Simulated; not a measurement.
A plane-wave DFT run (scalar-relativistic PAW potentials unless the input names others): input and command.

```yaml
crystal:
  lattice:
    - [2.9486966771, 0.0, 0.0]
    - [0.0129800001, 2.9486681083, 0.0]
    - [0.0, 0.0, 29.1661631389]
  atoms:
    - { symbol: Cu, position: [0.5057739905, 0.0057739905, 0.2571472965] }
    - { symbol: O, position: [0.5057974922, 0.5057743909, 0.3013023335] }
    - { symbol: Cu, position: [0.0057978926, 0.5057978926, 0.3454573705] }
    - { symbol: O, position: [0.505798293, 0.5058213943, 0.3896124075] }
    - { symbol: Cu, position: [0.5058217947, 0.0058217947, 0.4337674445] }
    - { symbol: O, position: [0.5058452964, 0.5058221951, 0.4779224815] }
    - { symbol: Cu, position: [0.0058456968, 0.5058456968, 0.5220775185] }
    - { symbol: O, position: [0.5058460972, 0.5058691985, 0.5662325555] }
    - { symbol: Cu, position: [0.5058695989, 0.0058695989, 0.6103875925] }
    - { symbol: O, position: [0.5058931006, 0.5058699993, 0.6545426295] }
    - { symbol: Cu, position: [0.005893501, 0.505893501, 0.6986976665] }
    - { symbol: O, position: [0.5058939014, 0.5059170027, 0.7428527035] }
basis:
  ecutwfc: "120 eV"
kpoints:
  mp_grid: { grid: [12, 12, 1] }
hamiltonian:
  xc: pbe
scf:
  occupations: { method: gaussian, width: 0.1 }
  max_iter: 80
output:
  forces: true
  eigenvalues: true
  stress: true
efield:
  axis: 3
  dipole_correction: true
  ramp_width: 0.04
```

```bash
dft run input.yaml --threads 2 --pin off --max-ram 5120MiB --backend cpu --events-out ev --progress --plain --runs-dir out
```

Abridged log:
```
Basis set: ecut = 120 eV, 769 PW (Γ), exchange–correlation on 24×24×216 points (8 copies of the dense FFT grid, shifted against one another)
Bands: 90, of which v1, the nominal top of the filled ones, is band 75 counted from 1 (74 counted from 0)
Symmetry: 1 space group operations
k-points: 74 of 144 (time reversal used)
SCF iter   1: F=—  HF=-42045.304489 eV  |F-HF|=—  |Δ(HF+E_count)|=         —  Δρ=9.71e-1  dr2=1.31e3  ethr=1.77e-3  p=-0.185 e·Å  D=-1.32e-1 V/Å  ΔV_dip=3.84 eV  dr2_dipole=4.10e1  V_vac-E_F(+/−)=1.85/-1.98 eV  ⟨swp⟩=8.0  Hψ=30439  notcnv=0  defer=21
efield: sawtooth ramp at fractional position 0.9800 (placed from the atoms, in the widest stretch of the axis that holds none; the zero of the levels goes with the place), width 0.0400; the density the first Hamiltonian is built on has a dipole p = -0.185 e·Å; the dipole correction subtracts the counter field D = -1.32e-1 V/Å, which shifts the + side's vacuum level by +3.84 eV against the − side's; the planar-averaged density in the ramp window peaks in size at 1.2e-3 e/Å³
SCF iter   2: F=—  HF=-41490.777570 eV  |F-HF|=—  |Δ(HF+E_count)|=    5.55e2  Δρ=4.15e-1  dr2=1.26e3  ethr=1.77e-3  p=-0.161 e·Å  D=-1.15e-1 V/Å  ΔV_dip=3.34 eV  dr2_dipole=2.42e2  V_vac-E_F(+/−)=-0.80/-4.16 eV  ⟨swp⟩=4.9  Hψ=29550  notcnv=0  defer=438
SCF iter   3: F=—  HF=-41427.634785 eV  |F-HF|=—  |Δ(HF+E_count)|=    6.31e1  Δρ=2.10e-1  dr2=7.47e2  ethr=1.77e-3  p=-0.205 e·Å  D=-1.46e-1 V/Å  ΔV_dip=4.26 eV  dr2_dipole=5.04e2  V_vac-E_F(+/−)=2.99/-1.31 eV  ⟨swp⟩=5.0  Hψ=16857  notcnv=0  defer=447
SCF iter   4: F=—  HF=-41420.713250 eV  |F-HF|=—  |Δ(HF+E_count)|=    6.92e0  Δρ=1.69e-1  dr2=8.33e2  ethr=1.77e-3  p=-0.249 e·Å  D=-1.78e-1 V/Å  ΔV_dip=5.18 eV  dr2_dipole=2.84e2  V_vac-E_F(+/−)=9.71/5.27 eV  ⟨swp⟩=6.1  Hψ=20402  notcnv=0  defer=687
SCF iter   5: F=—  HF=-41392.383734 eV  |F-HF|=—  |Δ(HF+E_count)|=    2.83e1  Δρ=1.16e-1  dr2=2.49e2  ethr=1.77e-3  p=0.290 e·Å  D=2.07e-1 V/Å  ΔV_dip=-6.04 eV  dr2_dipole=8.12e1  V_vac-E_F(+/−)=13.88/20.30 eV  ⟨swp⟩=6.6  Hψ=17061  notcnv=0  defer=528
SCF iter   6: F=—  HF=-41369.417015 eV  |F-HF|=—  |Δ(HF+E_count)|=    2.30e1  Δρ=4.68e-2  dr2=5.58e1  ethr=1.77e-3  p=0.614 e·Å  D=4.38e-1 V/Å  ΔV_dip=-12.77 eV  dr2_dipole=5.21e1  V_vac-E_F(+/−)=17.61/30.50 eV  ⟨swp⟩=5.5  Hψ=14949  notcnv=0  defer=475
SCF iter   7: F=—  HF=-41366.964192 eV  |F-HF|=—  |Δ(HF+E_count)|=    2.45e0  Δρ=4.07e-2  dr2=1.75e1  ethr=1.77e-3  p=0.458 e·Å  D=3.27e-1 V/Å  ΔV_dip=-9.54 eV  dr2_dipole=1.73e0  V_vac-E_F(+/−)=17.40/27.00 eV  ⟨swp⟩=3.9  Hψ=11241  notcnv=0  defer=468
SCF iter   8: F=—  HF=-41373.249266 eV  |F-HF|=—  |Δ(HF+E_count)|=    6.29e0  Δρ=6.83e-2  dr2=1.61e2  ethr=1.77e-3  p=0.196 e·Å  D=1.40e-1 V/Å  ΔV_dip=-4.09 eV  dr2_dipole=8.79e1  V_vac-E_F(+/−)=16.26/20.50 eV  ⟨swp⟩=4.6  Hψ=13557  notcnv=0  defer=501  recentre
   ...
SCF iter  23: F=—  HF=-41365.301519 eV  |F-HF|=—  |Δ(HF+E_count)|=   3.46e-5  Δρ=1.02e-3  dr2=4.27e-2  ethr=2.64e-5  p=-0.123 e·Å  D=-8.75e-2 V/Å  ΔV_dip=2.55 eV  dr2_dipole=2.61e-2  V_vac-E_F(+/−)=18.90/16.47 eV  ⟨swp⟩=1.5  Hψ=6421  notcnv=0  defer=413
SCF iter  24: F=—  HF=-41365.301249 eV  |F-HF|=—  |Δ(HF+E_count)|=   2.70e-4  Δρ=9.24e-5  dr2=2.55e-4  ethr=2.64e-5  p=-0.123 e·Å  D=-8.78e-2 V/Å  ΔV_dip=2.56 eV  dr2_dipole=1.62e-4  V_vac-E_F(+/−)=18.90/16.46 eV  ⟨swp⟩=1.6  Hψ=6470  notcnv=0  defer=413
SCF iter  25: F=—  HF=-41365.301211 eV  |F-HF|=—  |Δ(HF+E_count)|=   3.83e-5  Δρ=4.33e-5  dr2=3.85e-5  ethr=1.70e-7  p=-0.123 e·Å  D=-8.79e-2 V/Å  ΔV_dip=2.56 eV  dr2_dipole=2.47e-5  V_vac-E_F(+/−)=18.90/16.46 eV  ⟨swp⟩=2.2  Hψ=7869  notcnv=0  defer=413
SCF iter  26: F=—  HF=-41365.294392 eV  |F-HF|=—  |Δ(HF+E_count)|=   6.82e-3  Δρ=8.38e-5  dr2=6.34e-5  ethr=2.56e-8  p=-0.123 e·Å  D=-8.78e-2 V/Å  ΔV_dip=2.56 eV  dr2_dipole=1.93e-5  V_vac-E_F(+/−)=18.90/16.46 eV  ⟨swp⟩=3.0  Hψ=13952  notcnv=0  defer=413
SCF iter  27: F=—  HF=-41365.294390 eV  |F-HF|=—  |Δ(HF+E_count)|=   1.60e-6  Δρ=3.13e-5  dr2=9.63e-6  ethr=2.56e-8  p=-0.123 e·Å  D=-8.77e-2 V/Å  ΔV_dip=2.56 eV  dr2_dipole=2.60e-6  V_vac-E_F(+/−)=18.90/16.46 eV  ⟨swp⟩=1.4  Hψ=6371  notcnv=0  defer=413
SCF iter  28: F=—  HF=-41365.294390 eV  |F-HF|=—  |Δ(HF+E_count)|=   2.60e-7  Δρ=2.80e-5  dr2=5.54e-6  ethr=6.42e-9  p=-0.123 e·Å  D=-8.77e-2 V/Å  ΔV_dip=2.56 eV  dr2_dipole=9.17e-7  V_vac-E_F(+/−)=18.90/16.46 eV  ⟨swp⟩=1.8  Hψ=7530  notcnv=0  defer=413
SCF iter  29: F=—  HF=-41365.294390 eV  |F-HF|=—  |Δ(HF+E_count)|=   1.08e-7  Δρ=1.79e-5  dr2=2.12e-6  ethr=3.69e-9  p=-0.123 e·Å  D=-8.77e-2 V/Å  ΔV_dip=2.56 eV  dr2_dipole=2.78e-7  V_vac-E_F(+/−)=18.90/16.46 eV  ⟨swp⟩=1.6  Hψ=6741  notcnv=0  defer=413
SCF iter  30: F=-41365.294390 eV  HF=-41365.294390 eV  |F-HF|=9.33e-8  |Δ(HF+E_count)|=   8.12e-8  Δρ=3.86e-6  dr2=9.25e-8  ethr=6.67e-11  p=-0.123 e·Å  D=-8.77e-2 V/Å  ΔV_dip=2.56 eV  dr2_dipole=1.08e-8  V_vac-E_F(+/−)=18.90/16.46 eV  ⟨swp⟩=17.8  Hψ=41677  notcnv=0
WARN: efield: at this solve's end the planar-averaged density reaches 3.11e-3 e/Å³ inside the ramp window [0.9457, 0.0543] (bound 1e-5 e/Å³); by the running means of the window's planes the mean density over a ramp is at most 2.89e-3 e/Å³, which is held to the bound (the quickstart, § The vacuum guard, A window that rings); the window's nearer edge stands 5.92 Å from this solve's nearest atom along the axis. Its work functions, free energy, forces, stress, dipole, levels and responses can be off, and this figure does not tell by how much. The cell may have no vacuum along `efield.axis`. A shor ...
SCF 1 converged in 30 iterations: F = -41365.294390 eV  dr2 = 9.25e-8
SCF converged after 30 iterations
Free energy (F): -41365.294390 eV
Harris-Foulkes:  -41365.294390 eV  (|F-HF|=9.33e-8)
Internal energy: -41365.244714 eV  (E = F + TS)
E sigma→0 (E₀):  -41365.269552 eV
Entropy (-TS):   -0.049676 eV (-4.140 meV/atom)
Fermi energy:    -2.065677 eV
Dipole field:    D = -0.087550 V/Å  (p = -0.122696 e·Å, saw-weighted, corrected)
Work function:   Φ+ = 18.8944 eV (in doubt: plateau slope 6.8e-1 eV/Å)   Φ− = 16.4616 eV (in doubt: plateau slope 6.2e-1 eV/Å)
Levels:          The Fermi level and band energies are counted from a zero that moves with the ramp; work functions are not
Vacuum region:   at the solve's end the planar-averaged density reaches 3.11e-3 e/Å³ inside the ramp window [0.9457, 0.0543] (bound 1e-5 e/Å³); by the running means of the window's planes the mean density over a ramp is at most 2.89e-3 e/Å³, which is held to the bound (the quickstart, § The vacuum guard, A window that rings)
--- Forces (eV/Å), atoms counted from 1 ---
  atom   1  Cu     0.00203894    -0.00027336     3.96152481
  atom   2  O     -0.00001576     0.00071306     0.56779232
  atom   3  Cu     0.00059714     0.00068354    -0.30795005
  atom   4  O      0.00059733    -0.00036785     1.04472008
  atom   5  Cu     0.00025389     0.00011996     0.23983046
  atom   6  O     -0.00059832     0.00026516    -0.51081545
  atom   7  Cu     0.00006698     0.00023580    -0.08292428
  atom   8  O      0.00036594    -0.00046934     0.19552660
  atom   9  Cu    -0.00041357    -0.00052817     0.00244195
  atom  10  O     -0.00048211     0.00064181     1.34589409
  atom  11  Cu    -0.00059384    -0.00020615     2.26301847
  atom  12  O     -0.00017694    -0.00103821    -8.66750445
--- Stress (GPa, compression-positive) ---
      -19.124520      -0.947123      -0.000797
       -0.947123     -11.712181      -0.002101
       -0.000797      -0.002101     -47.199962
  P = ⅓ Tr σ = -26.0122 GPa (-260.122 kbar)
```

Task: Find the fault.

Result: The fault is a cutoff far too low (basis.ecutwfc: 420 → "120 eV", the first being the value of the sound run). Setting it back cures it. The log, from which this was withheld above, says: «Warning: basis.ecutwfc = 120 eV is below the records' recommended 420 eV, and the density's cutoff is lower with it unless basis.ecutrho_ratio is high enough to keep the records' density cutoff: compare with a run at a higher cutoff» The run converged all the same, with an energy at zero smearing 148.3 eV/atom above the reference's, pressure -26.01 GPa (averaged over a cell that holds vacuum), largest force 8.668 eV/Å, no gap on the mesh, so convergence alone doesn't show that an input is right. A reference run from the same start on usual settings converged with pressure -2.15 GPa (averaged over a cell that holds vacuum), largest force 2.211 eV/Å, no gap on the mesh.

Time: 59 s on 2 threads of Arm Neoverse V1 (shared host), peak memory 0.47 GiB.